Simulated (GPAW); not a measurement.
A calculation with GPAW 26.7.0 of AlIr (cli, structure from a P1 CIF):

The input AlIr.cif:

```cif
data_AlIr
_cell_length_a 2.99455485
_cell_length_b 2.99455485
_cell_length_c 2.99455485
_cell_angle_alpha 90.00000000
_cell_angle_beta 90.00000000
_cell_angle_gamma 90.00000000
_space_group_name_H-M_alt 'P1'
_space_group_name_Hall 'P 1'
_space_group_IT_number 1
loop_
_space_group_symop_operation_xyz
'x,y,z'
loop_
_atom_site_label
_atom_site_type_symbol
_atom_site_symmetry_multiplicity
_atom_site_Wyckoff_symbol
_atom_site_fract_x
_atom_site_fract_y
_atom_site_fract_z
_atom_site_occupancy
Ir1 Ir 1 a 0.5000000000 0.5000000000 0.5000000000 1
Al1 Al 1 a 0.0000000000 0.0000000000 0.0000000000 1
```

Potentials or basis: GPAW PAW data sets (gpaw-data 1.2.1), pw.

The run is started by

```bash
$ OMP_NUM_THREADS=1 gpaw run AlIr.cif -p 'mode=PW(600),xc=PBE,kpts={size:(9,9,9),gamma:True},occupations={name:fermi-dirac,width:0.05},nbands=19,convergence={density:1e-05,energy:1e-05},maxiter=150,txt=gpaw.txt' --properties efs -w gs.gpw
```

The cell comes from a database or a generator and needn't be the stable form of this composition.

Task: Write the same calculation in another form: ASE script, structure typed inline.

Result: As run:

The input run.py:

```python
from ase import Atoms
from ase.dft.bandgap import bandgap
from ase.io import write
from ase.units import Bohr, GPa
from gpaw import GPAW, PW
from gpaw.elf import elf_from_dft_calculation

atoms = Atoms(['Ir', 'Al'],
              cell=[[2.99455485, 0.0, 0.0],
                    [0.0, 2.99455485, 0.0],
                    [0.0, 0.0, 2.99455485]],
              scaled_positions=[[0.5, 0.5, 0.5],
                                [0.0, 0.0, 0.0]],
              pbc=True)

calc = GPAW(mode=PW(600),
            xc='PBE',
            kpts={'size': (9, 9, 9), 'gamma': True},
            occupations={'name': 'fermi-dirac', 'width': 0.05},
            nbands=19,
            convergence={'density': 1e-05, 'energy': 1e-05},
            maxiter=150,
            txt='gpaw.txt')
atoms.calc = calc
energy = atoms.get_potential_energy()
forces = atoms.get_forces()
stress = atoms.get_stress()
calc.write('gs.gpw')
write('result.traj', atoms)
print(f'Energy: {energy:.6f} eV')
print('Forces (eV/A):')
print(forces.round(4))
print('Stress (GPa):', (stress / GPa).round(3))
print('Fermi level:', round(calc.get_fermi_level(), 4), 'eV')
print(f'Gap: {bandgap(calc)[0]:.4f} eV, direct: {bandgap(calc, direct=True)[0]:.4f} eV')

# fields on the real-space grid
write('density.cube', atoms, data=calc.get_pseudo_density() * Bohr**3)
write('potential.cube', atoms, data=calc.get_electrostatic_potential())
write('elf.cube', atoms, data=elf_from_dft_calculation(calc).data)
```

Potentials or basis: GPAW PAW data sets (gpaw-data 1.2.1), pw.

The run is started by

```bash
$ OMP_NUM_THREADS=1 python run.py
```

Both were run:

|  | cli, structure from a P1 CIF | ASE script, structure typed inline |
| --- | --- | --- |
| Pressure | 5.5 GPa | 5.5 GPa |
| Band gap on the k mesh | none (metal or under the smearing width) | none (metal or under the smearing width) |

Keys that steer only the numerical path or the files written may differ.

Time and hardware: of two timed runs behind this (PBE single point; inputs of 2 atoms), the shorter took 5.5 s of wall time and the longer 5.6 s, on one thread of AMD EPYC 9R45 (Zen 5). The hosts were shared with other jobs.
